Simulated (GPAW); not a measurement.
The system is YSb.

```
Sb Y
1.0
     0.00000    3.09500    3.09500
     3.09500    0.00000    3.09500
     3.09500    3.09500    0.00000
Sb Y
1 1
Direct
  0.00000 0.00000 0.00000
  0.50000 0.50000 0.50000
```

| Item | Value |
| --- | --- |
| Program | GPAW 26.7.0 |
| Task | relaxation of cell and atoms |
| Functional | revPBE |
| Dispersion | D3(BJ) |
| Potentials or basis | the program's PAW data sets (release 1.2.1) made for this functional |
| Cutoff | 600 eV |
| Basis | pw |
| k mesh | 8 × 8 × 8 |
| Occupations | fermi-dirac, width 0.05 eV |
| Spin | no spin polarisation |

At the start: pressure -2.9 GPa; volume 29.65 Å³/atom.

Where does the relaxation end?

Over 4 steps the energy falls by 12.6 meV/atom and the volume is 28.27 Å³/atom (-4.6 %); space group Fm-3m (No. 225, to 0.05 Å).

The path:
```tsv
step	energy change (eV)	largest force (eV/Å)	pressure (GPa)	volume (Å³)
1	0.0000	0.0000	-2.88	59.29
2	-0.0106	0.0000	-2.24	58.62
3	-0.0250	0.0000	0.12	56.45
4	-0.0251	0.0000	0.00	56.55
```

Final structure:
```
Sb Y
1.0
     0.00000    3.04646    3.04646
     3.04646    0.00000    3.04646
     3.04646    3.04646    0.00000
Sb Y
1 1
Direct
  0.00000 0.00000 0.00000
  0.50000 0.50000 0.50000
```

Caveat: the real-space grid changes only in steps as the cell moves; pairwise dispersion overbinds metals, which lowers pressure and volume.

The revPBE+D3(BJ) cell relaxation behind this (2 atoms in its input) took 81 s of wall time on one thread of Arm Neoverse V1. The host was shared with other jobs, which can slow a run.
